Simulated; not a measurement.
# ZrHg₃: how the free axis answers a strain

ZrHg₃, Pm-3m, a = 4.362 Å. The structure is a COD entry; whether it is the stable form wasn't checked. The program: PBEsol, PAW, 420 eV, Γ-centred 12×12×12 mesh on 4 atoms, Gaussian smearing 0.10 eV; no spin polarisation. Series: biaxial strain in the a-b plane, c and atoms relaxed; x is the strain in per cent. y is the change of c in per cent of 4.362 Å.

```tsv
x (%)	y (%)
-3.0	?
-2.0	3.01
-1.0	1.63
0.0	0.00
1.0	-1.75
2.0	-3.16
3.0	-4.50
```

Task: Fit y = c1 x + c2 x² to the other rows, say what c1 measures, and predict the missing y.

Result: Least squares on the rows shown. y = −1.544 x + 0.003956 x². With no stress along c, c1 = −2C12/C11 = -1.544. At −2 the volume would not change at all; a value this near to it means that the crystal resists a change of volume much more than one of shape. With a term in x³ added, the coefficient of x becomes -1.675, 8 % more, which shows how far this figure hangs on the form. At x = -3.0 the fit asked for gives 4.67 %. The run gave 4.34 %, so the fit is 0.33 % too high, 3.7 % of the span of the series, against an rms of 0.12 % on the fitted rows. The row lies outside the fitted range. With a term in x³ added, a fit to the same known rows predicts 4.02 %, which misses by about as much or more on the other side: the known rows don't fix the higher terms.

Spin–orbit coupling is left out, which can shift energies with elements as heavy as these.

Cost: 7 runs of about 18 core-minutes in all, on Arm Neoverse V1 (shared hosts).